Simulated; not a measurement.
TaF3:

```
Ta F
1.0
     3.90120    0.00000    0.00000
     0.00000    3.90120    0.00000
     0.00000    0.00000    3.90120
Ta F
1 3
Direct
  0.00000 0.00000 0.00000
  0.00000 0.00000 0.50000
  0.00000 0.50000 0.00000
  0.50000 0.00000 0.00000
```

| Item | Value |
| --- | --- |
| Program | unnamed code |
| Task | relaxation of cell and atoms |
| Functional | RPBE |
| Dispersion | D3(BJ) |
| Potentials or basis | built-in PAW |
| Cutoff | 420 eV (not typed: the program's choice for these potentials) |
| k mesh | 5 × 5 × 5 |
| Occupations | fermi-dirac, width 0.05 eV |
| Spin | no spin polarisation |

At the start: volume 14.84 Å³/atom.

**Question.** Where does the relaxation end?

**Answer.** It ends after 8 steps and the volume is 17.25 Å³/atom (+16.2 %); space group Pm-3m (No. 221, to 0.05 Å).

The path:
```csv
step,energy change (eV),largest force (eV/Å),volume (Å³)
1,0.0000,0.0000,59.37
2,-0.5156,0.0000,66.77
3,-0.5213,0.0000,67.76
4,-0.5210,0.0000,67.94
5,-0.5858,0.0000,67.94
6,-0.5887,0.0000,68.82
7,-0.5883,0.0000,69.00
8,-0.5919,0.0000,69.00
```

Final structure:
```cif
data_structure
_symmetry_space_group_name_H-M 'P 1'
_symmetry_Int_Tables_number 1
_cell_length_a 4.1015
_cell_length_b 4.1015
_cell_length_c 4.1015
_cell_angle_alpha 90.000
_cell_angle_beta 90.000
_cell_angle_gamma 90.000
_cell_volume 69.00
loop_
_atom_site_label
_atom_site_type_symbol
_atom_site_fract_x
_atom_site_fract_y
_atom_site_fract_z
_atom_site_occupancy
Ta1 Ta 0.00000 0.00000 0.00000 1
F1 F 0.00000 0.00000 0.50000 1
F2 F 0.00000 0.50000 0.00000 1
F3 F 0.50000 0.00000 0.00000 1
```

Caveat: the volume moved by over 15 %; the plane-wave basis is chosen anew once the cell has moved, so the energies of steps on either side of that aren't comparable; the pressure holds a Pulay correction of +0.4 GPa for the finite cutoff; pairwise dispersion overbinds metals, which lowers pressure and volume; the PAW data sets come from PBE, with cores solved anew for the run's functional, which leaves a small shift of forces and pressure.

The RPBE+D3(BJ) cell relaxation behind this (4 atoms in its input) took 3.9 s on 2 threads of Intel Xeon 6975P-C (Granite Rapids), with a peak memory of 0.38 GiB. The command was `dft run input.yaml --threads 2 --pin off --max-ram 5632MiB --backend cpu --events-out ev --progress --plain --runs-dir out`. The host was shared with other jobs. The program was a development build.
